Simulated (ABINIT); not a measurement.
Wanted: the native input for an ABINIT 10.8.3 (patched build) run.

| Item | Value |
| --- | --- |
| Task | single point |
| Functional | PBE |
| Potentials or basis | JTH PAW PBE v2.0 |
| Cutoff | 544 eV |
| k mesh | 8 × 8 × 4 |
| Occupations | fermi-dirac, width 0.05 eV |
| Spin | no spin polarisation |
| Fine-grid cutoff | 1088.46 eV |
| Exchange and correlation inside the PAW spheres | full angular mesh (pawxcdev 0, this build's default; the released program takes 1) |

ZrSiS:

```
CELL_PARAMETERS angstrom
3.54400 0.00000 0.00000
0.00000 3.54400 0.00000
0.00000 0.00000 8.05500
ATOMIC_POSITIONS crystal
Zr 0.50255 0.01615 0.72815
Zr 0.00289 0.49770 0.26953
S 0.48041 0.00946 0.37441
S 0.00546 0.50362 0.62689
Si 0.49579 0.50566 0.99388
Si 0.00983 0.00934 0.99880
```

The cell isn't the ideal one: atoms moved at random, drawn with an rms of 0.05 Å.

The input as run:

run.abi

```
# Pseudopotentials
pp_dirpath "./"
pseudos "Zr.GGA_PBE-JTH.xml, S.GGA_PBE-JTH.xml, Si.GGA_PBE-JTH.xml"

# Structure
acell 6.6971893857 6.6971893857 15.2217439339
rprim
     1.0000000000     0.0000000000     0.0000000000
     0.0000000000     1.0000000000     0.0000000000
     0.0000000000     0.0000000000     1.0000000000
ntypat 3
znucl 40 16 14
natom 6
typat 1 1 2 2 3 3
xred
     0.5025530000     0.0161470000     0.7281490000
     0.0028930000     0.4976960000     0.2695330000
     0.4804110000     0.0094590000     0.3744140000
     0.0054590000     0.5036170000     0.6268850000
     0.4957930000     0.5056590000    -0.0061230000
     0.0098340000     0.0093430000    -0.0012010000
chkprim 0
chksymtnons 0
tolsym 1.0e-6

# Plane-wave basis
ecut 544.227725 eV
pawecutdg 40.0

# k points
kptopt 1
ngkpt 8 8 4
nshiftk 1
shiftk 0.0 0.0 0.0

# Exchange and correlation
ixc 11

# Bands and occupations
nband 27
occopt 3
tsmear 0.00183747

# SCF cycle
nstep 100
tolvrs 1.0e-9

# Output
iomode 3
prtwf 0
prtden 0
prteig 0
prtebands 0
```

Potentials or basis: JTH PAW PBE v2.0.

Run with:

```bash
$ abinit run.abi > log 2>&1
```

It gave:

```
Pressure                                              : 2.4 GPa
Largest force                                         : 0.816 eV/Å
Band gap on the k mesh                                : none (metal or under the smearing width)
Valence electrons inside the program's atomic spheres : Zr 9.03, 9.01; S 3.63; Si 1.55
```

Run time: 12 min on 1 thread of Arm Neoverse V1 (shared host), peak memory 0.4 GiB.
